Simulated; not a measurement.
Crystal: MgS3.

```xyz
4
Lattice="4.2306 0.0000 0.0000 0.0000 4.8304 0.0000 0.0000 0.0000 3.6644" Properties=species:S:1:pos:R:3 pbc="T T T"
S     2.1153    2.4152    2.3992
S     0.0000    0.0000    1.2652
S     2.1153    0.0000    2.0406
Mg    0.0000    2.4152    0.4025
```

The cell comes from a database or a generator and needn't be the stable form of this composition.

- Program: an electronic-structure code
- Task: single point
- Functional: PBEsol
- Potentials or basis: all-electron LAPW, scalar-relativistic
- Cutoff: 233 eV (chosen from the basis error)
- Basis error allowed: 0.001 eV/atom
- k mesh: 6 × 6 × 7
- Occupations: fermi-dirac, width 0.05 eV
- Spin: no spin polarisation

On this cell: pressure -1.8 GPa; largest force 0.058 eV/Å.

The same run follows on a disturbed copy (atoms moved at random, drawn with an rms of 0.05 Å):

```
S Mg
1.0
     4.23063    0.00000    0.00000
     0.00000    4.83045    0.00000
     0.00000    0.00000    3.66443
S Mg
3 1
Direct
  0.50301 0.50996 0.63787
  0.99555 0.01179 0.34758
  0.49939 0.00058 0.55951
  0.99363 0.49585 0.11031
```

Question: What changes?

Answer: The energy moves by +7.4 meV/atom; pressure -1.7 GPa; largest force 0.549 eV/Å.

Forces in eV/Å, atoms in the order of the input:
```
S   -0.099 -0.083  0.219
S    0.068 -0.544  0.018
S    0.013  0.282 -0.125
Mg   0.018  0.345 -0.112
```

Stress tensor (GPa, compression positive):
```
-2.35 -0.02  0.00
-0.02 -1.32 -0.27
 0.00 -0.27 -1.33
```

Time and hardware: of two timed runs behind this (PBEsol single point; inputs of 4 atoms), the shorter needed 27 s of wall time and the longer 52 s, on 2 threads of Arm Neoverse V2. Launch command: `dft run input.yaml --threads 2 --pin off --max-ram 8192MiB --backend cpu --events-out ev --progress --plain --runs-dir out`. The hosts were shared with other jobs. The program was a development build.
